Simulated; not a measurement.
# Electric field gradients in BAs

All numbers below come from an electronic-structure code, DFT PBEsol, scalar-relativistic, plane waves, PAW. Plane waves to 420 eV; Γ-centred k mesh 12×12×6; fixed occupations. No spin polarisation.

Relaxed structure:
```yaml
crystal:
  lattice:
    - [3.35435, 0.00000, 0.00000]
    - [-1.67718, 2.90495, 0.00000]
    - [0.00000, 0.00000, 5.55380]
  atoms:
    - { symbol: B, position: [0.33333, 0.66667, 0.37457] }
    - { symbol: B, position: [0.66667, 0.33333, 0.87457] }
    - { symbol: As, position: [0.33333, 0.66667, 0.00043] }
    - { symbol: As, position: [0.66667, 0.33333, 0.50043] }
```

Problem. Give V_zz (10²¹ V/m²) and the asymmetry η at each distinct site.

Solution.
| atom | V_zz | η |
| --- | --- | --- |
| B (atom 1) | 0.122 | 0.00 |
| As (atom 3) | 1.23 | 0.00 |

This wurtzite form isn't the usual stable structure of the compound.

Cost: 1 run of about 0.32 core-minutes, on Arm Neoverse V2 (shared hosts).